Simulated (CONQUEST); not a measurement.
ZrB2:

```xyz
6
Lattice="3.1700 0.0000 0.0000 0.0000 3.5330 0.0000 0.0000 0.0000 5.4906" Properties=species:S:1:pos:R:3 pbc="T T T"
Zr    0.0000    0.0000    0.0000
Zr    1.5850    0.0000    2.7453
B     0.0000    1.7665    1.8302
B     1.5850    1.7665    4.5755
B     0.0000    1.7665    3.6604
B     1.5850    1.7665    0.9151
```

| Item | Value |
| --- | --- |
| Program | CONQUEST 1.3 |
| Task | single point |
| Functional | PBEsol |
| Potentials or basis | PseudoDojo NC PBEsol, DZP, grid cutoff 120 Ha |
| k mesh | 8 × 8 × 5 |
| Occupations | fermi-dirac, width 0.05 eV |
| Spin | no spin polarisation |

On this cell: pressure -2.2 GPa; largest force 0.013 eV/Å; band gap on the k mesh none (metal or under the smearing width).

The same run follows on a disturbed copy (atoms moved at random, drawn with an rms of 0.05 Å):

```
Zr B
1.0
     3.17000    0.00000    0.00000
     0.00000    3.53300    0.00000
     0.00000    0.00000    5.49060
Zr B
2 4
Direct
  0.02082 0.99126 0.00028
  0.52082 0.99126 0.50028
  0.00271 0.49578 0.32733
  0.50271 0.49578 0.82733
  0.49399 0.51411 0.17107
  0.99399 0.51411 0.67107
```

Q: What changes?

A: The energy (extrapolated to zero smearing) moves by +28.8 meV/atom; pressure -1.2 GPa; largest force 1.285 eV/Å; band gap on the k mesh none (metal or under the smearing width).

Forces in eV/Å, atoms in the order of the input:
```
Zr  -0.910  0.704 -0.094
Zr  -0.910  0.704 -0.094
B    0.054  0.029  0.699
B    0.054  0.029  0.699
B    0.859 -0.734 -0.612
B    0.859 -0.734 -0.612
```

Stress tensor (GPa, compression positive):
```
-1.05 -0.81 -0.06
-0.81 -2.21 -0.10
-0.06 -0.10 -0.20
```

Caveats: the box holds several primitive cells, so bands are folded and the points are those of the box's own zone; the basis of atomic orbitals isn't converged, which shifts pressures, moduli and gaps.

Time and hardware: of two timed runs behind this (PBEsol single point), the shorter took 4.8 min of wall time and the longer 5.2 min, on one thread of Intel Xeon Platinum 8259CL (Skylake/Cascade Lake). Launch command: `OMP_NUM_THREADS=1 Conquest`. The hosts were shared with other jobs, which can slow a run.
